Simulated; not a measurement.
Working through a calculation of the elastic constants of PbI₂, space group P6_3mc

Computed with the Python package of the program (0.2.0).

The cells in order, each with its output:

**Cell 1**
```python
from dataclasses import replace

import dft as az
import numpy as np
```

**Cell 2**
```python
FUNCTIONAL = "lda"
CUTOFF_EV = 420
FILLING = "cold"
TOLERANCE = 1e-09
MESH = (6, 6, 2)
```

**Cell 3**
```python
crystal = (
    az.Lattice.from_parameters(4.557, 4.557, 13.958, alpha=90.0, beta=90.0, gamma=120.0)
    .atom("Pb", (1 / 3, 2 / 3, 0.0))
    .atom("Pb", (2 / 3, 1 / 3, 0.5))
    .atom("I", (1 / 3, 2 / 3, 0.367))
    .atom("I", (2 / 3, 1 / 3, 0.867))
    .atom("I", (0.0, 0.0, 0.633))
    .atom("I", (0.0, 0.0, 0.133))
)
```

**Cell 4**
```python
[site.symbol for site in crystal.resolved().sites]
```
Output:
```text
['Pb', 'Pb', 'I', 'I', 'I', 'I']
```

**Cell 5**
```python
model = (
    crystal.calculation()
    .functional(FUNCTIONAL)
    .basis(CUTOFF_EV)
    .occupations(FILLING, width=20 * az.meV)
    .scf(tolerance=TOLERANCE)
    .kpoints(*MESH)
)
# relax, then strain
rest = model.relax(cell=True).run(threads=1, pin="off").lattice
relaxed = az.Crystal(lattice=az.Lattice.of(rest.cell_ang))
for site in rest.sites:
    relaxed = relaxed.atom(site.symbol, site.position_frac)
model = replace(model, crystal=relaxed)
print("relaxed volume {:.3f} A^3".format(abs(np.linalg.det(rest.cell_ang))))
outcome = model.elastic("relaxed-ion").run(threads=1, pin="off")
elastic = outcome.elastic
```
Output:
```text
DeckWarning: relax.cell: scf.convergence.dr2_threshold = 1e-9 eV is looser than the 6e-10 eV advised for a relaxation that steers and ends on the stress (1e-10 eV for each atom of the cell: 6). What [...]
relaxed volume 235.440 A^3
DeckWarning: elastic: scf.convergence.dr2_threshold = 1e-9 eV (typed) is looser than the 1e-10 eV advised at elastic.amplitude = 2e-3. Elastic constants divide stress differences by the amplitude, so [...]
```

**Cell 6**
```python
print("C_ij (GPa), Voigt order xx yy zz yz xz xy")
for row in elastic.c_gpa:
    print(" ".join(f"{value:8.1f}" for value in row))
print("smallest eigenvalue of C:", round(elastic.stability.min_eigenvalue_gpa, 1), "GPa; tensor positive definite:", elastic.stability.min_eigenvalue_gpa > 0)
# averaged moduli need a positive definite tensor
if elastic.stability.min_eigenvalue_gpa > 0:
    m = elastic.moduli
    anisotropy = 5 * m.g_voigt_gpa / m.g_reuss_gpa + m.k_voigt_gpa / m.k_reuss_gpa - 6
    print(f"Voigt K {m.k_voigt_gpa:.1f} G {m.g_voigt_gpa:.1f}; Reuss K {m.k_reuss_gpa:.1f} G {m.g_reuss_gpa:.1f}; universal anisotropy index {anisotropy:.3f}")
    S = np.linalg.inv(elastic.c_gpa)
    print("Young modulus along x, y, z (GPa):", np.round(1 / np.diag(S)[:3], 1))
    print("linear compressibility along x, y, z (1/TPa):", np.round(1000 * S[:3, :3].sum(axis=1), 2))
```
Output:
```text
C_ij (GPa), Voigt order xx yy zz yz xz xy
    27.5     12.0     11.7      0.0     -0.0     -0.0
    12.0     27.5     11.7      0.0     -0.0     -0.0
    11.7     11.7     23.3      0.0     -0.0      0.0
     0.0     -0.0     -0.0      7.7      0.0     -0.0
     0.0      0.0      0.0      0.0      7.7      0.0
    -0.0      0.0     -0.0     -0.0      0.0      7.7
smallest eigenvalue of C: 7.7 GPa; tensor positive definite: True
Voigt K 16.5 G 7.5; Reuss K 16.4 G 7.4; universal anisotropy index 0.036
Young modulus along x, y, z (GPa): [19.9 19.9 16.4]
linear compressibility along x, y, z (1/TPa): [17.96 17.96 24.93]
```

Caveats:
- A positive definite tensor excludes instabilities under uniform strain alone; phonons elsewhere in the zone can still be imaginary.
- The structure is layered, and without a dispersion term the spacing of the layers is poorly determined.
- In a crystal with a gap the Fermi level's place inside it depends on smearing and mesh.
- Spin-orbit coupling, which matters for elements this heavy, is left out.
- The structure is a deposited one; some such entries were measured under pressure or heat, so a shift against it needn't be the functional's error alone.
- Warnings are shown shortened and without file and line.
- The constants belong to the cell that was strained; where it wasn't relaxed first it may be under stress.
- Timing: 20 min on 1 thread of Arm Neoverse V1 (shared host), peak memory 0.71 GiB.

(A comment or docstring line of the script was reworded after the run, the code is as it ran.)
